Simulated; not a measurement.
# Gradients around a point defect in Ca2Sn with a Ca vacancy

Defect: a Ca vacancy, cell charge -2, 23 atoms; a supercell of Ca2Sn (space group Pnma) built from a Materials Project structure (computed, not necessarily an observed phase), with the ions relaxed around the defect (PBE).

Space group Cm (No. 8); a = 15.8880, b = 10.1336, c = 12.4300 Å, β = 129.72°.

| site | Wyckoff | site symmetry | x | y | z |
| --- | --- | --- | --- | --- | --- |
| Ca1 | 2a | m | 0.7473 | 0.0000 | 0.5681 |
| Ca2 | 2a | m | 0.2336 | 0.0000 | 0.5680 |
| Ca3 | 4b | 1 | 0.5127 | 0.2350 | 0.4165 |
| Ca5 | 2a | m | 0.1841 | 0.0000 | 0.9390 |
| Ca6 | 2a | m | 0.6586 | 0.0000 | 0.9287 |
| Ca7 | 4b | 1 | 0.0710 | 0.2653 | 0.0789 |
| Ca9 | 2a | m | 0.4704 | 0.5000 | 0.1799 |
| Ca10 | 4b | 1 | 0.2680 | 0.7417 | 0.8090 |
| Ca12 | 2a | m | 0.7976 | 0.0000 | 0.3144 |
| Ca13 | 2a | m | 0.7897 | 0.5000 | 0.3107 |
| Ca14 | 4b | 1 | 0.9623 | 0.7459 | 0.6910 |
| Sn16 | 2a | m | 0.0502 | 0.0000 | 0.6035 |
| Sn17 | 2a | m | 0.0658 | 0.5000 | 0.6161 |
| Sn18 | 4b | 1 | 0.7095 | 0.7443 | 0.4026 |
| Sn20 | 2a | m | 0.9547 | 0.0000 | 0.9000 |
| Sn21 | 2a | m | 0.4346 | 0.0000 | 0.8777 |
| Sn22 | 4b | 1 | 0.2942 | 0.2585 | 0.1076 |

One atom of each set is listed; the run and its k-mesh use a cell of 23 atoms with edges of 10.82, 12.43, 9.42 Å.

The vacancy sits at fractional position (0.4778, 0.0000, 0.1829).

All values are calculated (DFT, PBE, plane waves and PAW, scalar-relativistic, 420 eV cutoff, Γ-centred 3×3×3 k-points, Fermi–Dirac smearing 0.01 eV, cell charge -2), not measured.

Conventions: |V_zz| ≥ |V_yy| ≥ |V_xx|, η = (V_xx − V_yy)/V_zz, C_Q = eQV_zz/h.

Moments used: Q(43Ca) = -40.80 mb. A dash for C_Q marks nuclei without such a moment.

**Question.** List the sites by distance from the defect with their parameters.

**Answer.** The run is not spin-polarised.

| site | atoms alike | distance (Å) | to the next image (Å) | V_zz (10²¹ V/m²) | η | C_Q (MHz) |
| --- | --- | --- | --- | --- | --- | --- |
| Sn21 | 1 | 3.40 | 8.53 | -4.93 | 0.97 | – |
| Ca7 | 2 | 3.46 | 6.32 | 1.70 | 0.97 | -1.68 |
| Ca3 | 2 | 3.51 | 7.50 | -1.41 | 0.90 | 1.39 |
| Sn22 | 2 | 3.57 | 6.18 | -6.51 | 0.56 | – |
| Ca5 | 1 | 3.59 | 7.64 | 1.79 | 0.56 | -1.77 |
| Sn18 | 2 | 3.86 | 6.83 | -7.14 | 0.21 | – |
| Ca1 | 1 | 3.88 | 7.86 | 1.64 | 0.50 | -1.62 |
| Ca13 | 1 | 4.19 | 6.53 | 1.74 | 0.00 | -1.72 |
| Ca12 | 1 | 4.23 | 6.52 | 1.00 | 0.42 | -0.985 |
| Ca10 | 2 | 4.45 | 6.48 | 1.25 | 0.81 | -1.23 |
| Sn17 | 1 | 4.62 | 7.69 | -4.92 | 0.81 | – |
| Ca9 | 1 | 5.07 | 5.07 | 1.14 | 0.54 | -1.12 |
| Sn20 | 1 | 6.04 | 6.04 | -1.98 | 0.66 | – |
| Ca14 | 2 | 6.46 | 6.61 | -0.76 | 0.74 | 0.753 |

The nearest sites are listed, then the nearest (where missing) and the farthest of each element: 14 of 17 sites, with |V_zz| up to 2.45 on the others.

In the pure host the sites of Ca and Sn aren't cubic and carry a gradient already, which isn't given here, so their values aren't the defect's effect alone.

The defect repeats with the cell of 23 atoms, so it feels its images. Ca9, Sn20 and Ca14 lie about as near to a second image as to the first, so V_zz and η there (zeros too) aren't those beside a lone defect. The gap on the mesh is only 0.17 eV, so the electronic state itself may be unsound. A uniform background compensates the cell's charge. Without spin–orbit coupling (the program notes it for Sn) the gradients can shift by some per cent, and by up to a factor of two as the program warns. With a gap of 0.2 eV on this mesh, small gradients can still move by 0.1 × 10²¹ V/m² or more as the k-mesh gets denser. Where η is near 1 the sign of V_zz means little.

Timing: the run behind this (23 atoms in its input) took 3.2 min on 4 threads of Arm Neoverse V1. Command: `dft run input.yaml --threads 4 --pin off --max-ram 8192MiB --backend cpu --events-out ev --progress --plain --runs-dir out`. The machine was shared, so the time is rough. The program was a development build.
